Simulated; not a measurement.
A run of the program:

The input input.yaml:

```yaml
crystal:
  lattice:
    - [1.517327, -2.19697, 0.0]
    - [1.517327, 2.19697, 0.0]
    - [0.0, 0.0, 4.187999]
  atoms:
    - { symbol: Pd, position: [0.5, 0.5, 0.5] }
    - { symbol: Cu, position: [0.0, 0.0, 0.0] }
kpoints:
  mp_grid: { grid: [11, 11, 7] }
  band_path:
    path:
      - [0.0, 0.0, 0.0]
      - [0.3692477319, 0.3692477319, 0.0]
      - [0.0, 0.5, 0.0]
      - [0.0, 0.5, 0.5]
      - [0.3692477319, 0.3692477319, 0.5]
      - [0.0, 0.0, 0.5]
      - [0.0, 0.0, 0.0]
      - [-0.5, 0.5, 0.0]
    npoints: 10
scf:
  occupations: { method: fermi_dirac, width: 0.05 }
hamiltonian:
  xc: r2scan
  pseudopotentials: { kind: all_electron, lapw: { basis_error: 0.001 } }
output:
  forces: true
  stress: true
  eigenvalues: true
```

Potentials or basis: all-electron LAPW, scalar-relativistic.

Command:

```bash
$ dft run input.yaml --threads 1 --pin off --max-ram 3072MiB --backend cpu --events-out ev --progress --plain --runs-dir out
```

Hardware: 1 thread of Intel(R) Xeon(R) Platinum 8488C (Sapphire Rapids) (shared host).

Problem. Estimate the wall time of this run.

Solution. Run time: 39 s on 1 thread of Intel(R) Xeon(R) Platinum 8488C (Sapphire Rapids), with other jobs on the host, peak memory 0.72 GiB. Counts: scf iterations 11, plane waves 329, k points 144, bands 29.
